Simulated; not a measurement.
Take a crystal in which Li has been replaced by Cs on all its sites, with the cell rescaled by a rough guess (in some cases also distorted within its space group) and nothing relaxed:

```
CELL_PARAMETERS angstrom
0.00000 2.90016 2.90016
2.90016 0.00000 2.90016
2.90016 2.90016 0.00000
ATOMIC_POSITIONS crystal
Cs 0.00000 0.00000 0.00000
H 0.50000 0.50000 0.50000
```

Computed with an electronic-structure code, DFT PBE, scalar-relativistic, plane waves, PAW.

Cutoff 420 eV; k points 8×8×8 on the computed 2-atom cell (Γ-centred); Gaussian smearing, width 0.02 eV; no spin polarisation.

Task: What pressure does the cell carry?

Result: The pressure is 5.0 GPa (positive in compression), so the cell would expand.

Task: Is it a metal on this mesh?

Result: No: the gap is 1.87 eV, the least direct gap 1.87 eV.

Task: What is its energy against the elements in their standard states?

Result: -0.051 eV/atom at this unrelaxed geometry, with the elements in the same functional.

Spin-orbit coupling is left out, which matters for the bands of heavy elements.

Time and hardware: 3 timed runs behind this needed 4.1 to 5.8 s of wall time each, on one thread (processor not recorded). Among them: PBE single point, 5.8 s. The program was a development build.
